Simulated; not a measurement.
## Does relaxation matter for the field gradients of Na2S with Rb replacing Na?

Start: a supercell of Na2S (antifluorite type, Fm-3m) built from a computed structure from the Materials Project (it need not be an observed phase), with all atoms left at the host's positions.

```
Rb Na S
1.0
     0.00000    6.49831    6.49831
     6.49831    0.00000    6.49831
     6.49831    6.49831    0.00000
Rb Na S
1 15 8
Cartesian
  1.6246 1.6246 1.6246
  4.8737 4.8737 1.6246
  4.8737 1.6246 4.8737
  8.1229 4.8737 4.8737
  1.6246 4.8737 4.8737
  4.8737 8.1229 4.8737
  4.8737 4.8737 8.1229
  8.1229 8.1229 8.1229
  4.8737 4.8737 4.8737
  8.1229 8.1229 4.8737
  8.1229 4.8737 8.1229
  11.3720 8.1229 8.1229
  4.8737 8.1229 8.1229
  8.1229 11.3720 8.1229
  8.1229 8.1229 11.3720
  11.3720 11.3720 11.3720
  0.0000 0.0000 0.0000
  3.2492 3.2492 0.0000
  3.2492 0.0000 3.2492
  6.4983 3.2492 3.2492
  0.0000 3.2492 3.2492
  3.2492 6.4983 3.2492
  3.2492 3.2492 6.4983
  6.4983 6.4983 6.4983
```

Sites (sets of like atoms) are named by element and the number of their first atom in this list.

All values are calculated (DFT, PBE, plane waves and PAW, scalar-relativistic, 420 eV cutoff, Γ-centred 3×3×3 k-points, Fermi–Dirac smearing 0.01 eV), not measured.

The largest force at the start is 1.3 eV/Å. Relaxing the ions at fixed cell moves them by 0.151 Å at most (atom 17, S) and 0.066 Å rms. End positions:

```
CELL_PARAMETERS angstrom
0.00000 6.49831 6.49831
6.49831 0.00000 6.49831
6.49831 6.49831 0.00000
ATOMIC_POSITIONS crystal
Rb 0.12500 0.12500 0.12500
Na 0.12307 0.12307 0.62693
Na 0.12307 0.62693 0.12307
Na 0.12307 0.62693 0.62693
Na 0.62693 0.12307 0.12307
Na 0.62693 0.12307 0.62693
Na 0.62693 0.62693 0.12307
Na 0.62500 0.62500 0.62500
Na 0.37500 0.37500 0.37500
Na 0.37826 0.37826 0.87174
Na 0.37826 0.87174 0.37826
Na 0.37826 0.87174 0.87174
Na 0.87174 0.37826 0.37826
Na 0.87174 0.37826 0.87174
Na 0.87174 0.87174 0.37826
Na 0.87500 0.87500 0.87500
S 0.99331 0.99331 0.99331
S 0.99331 0.99331 0.52006
S 0.99331 0.52006 0.99331
S 0.00027 0.49991 0.49991
S 0.52006 0.99331 0.99331
S 0.49991 0.00027 0.49991
S 0.49991 0.49991 0.00027
S 0.49991 0.49991 0.49991
```

```tsv
site	atom	moved (Å)	first shell before	first shell after	V_zz before (10²¹ V/m²)	η before
Rb	1	0.000	4 S at 2.81 Å	4 S at 2.96 Å	0.00	–
Na2	2	0.025	4 S at 2.81 Å	4 S at 2.75–2.83 Å	-0.053	0.07
Na10	10	0.042	4 S at 2.81 Å	4 S at 2.79–2.89 Å; also 1 Na at 3.21 Å	0.14	0.43
S17	17	0.151	7 Na at 2.81 Å, 1 Rb at 2.81 Å	7 Na at 2.66–2.89 Å, 1 Rb at 2.96 Å	-3.76	0.00
S20	20	0.002	8 Na at 2.81 Å	8 Na at 2.79–2.83 Å	0.016	0.00
```

Q: How do the gradients change?

A: 

```csv
site,atom,V_zz after,η after,change of V_zz
Rb,1,0.00,–,0.00
Na2,2,0.22,0.71,–
Na10,10,0.28,0.94,+0.14
S17,17,-3.87,0.00,-0.11
S20,20,0.100,0.00,+0.08
```

The largest change of V_zz along a kept axis is on Na10, from 0.14 to 0.28. In per cent, |V_zz| changes by +3 on S (all sites that start above 0.5). On Na10 V_xx and V_yy change places (or their axes turn by over 50°), so the two values of η hide a larger change. On Na2 the largest principal value lies along another axis in the second run, so the two V_zz can't be compared directly. Other sites without a gradient aren't listed.

The defect repeats with the cell of 24 atoms, so it feels its images: sites between two images don't show the values beside a lone defect, and zeros or small values of η there can come from the images' arrangement. Without spin–orbit coupling (the program notes it for Rb) the gradients can shift by some per cent, and by up to a factor of two, as the program warns.
Before: The neighbours have not yet relaxed around the defect (largest force 1.3 eV/Å), so a real crystal will differ.
After: The relaxation keeps the site symmetry -43m of the start, so the impurity can't leave its site; a start off the site could end lower.

Of two timed runs behind this (inputs of 24 atoms), the shorter took 40 s of wall time and the longer 89 s, on one thread of Arm Neoverse V2. Launch command: `dft run input.yaml --threads 1 --pin off --max-ram 3072MiB --backend cpu --events-out ev --progress --plain --runs-dir out`. The machines were shared, so the times are rough. The program was a development build.
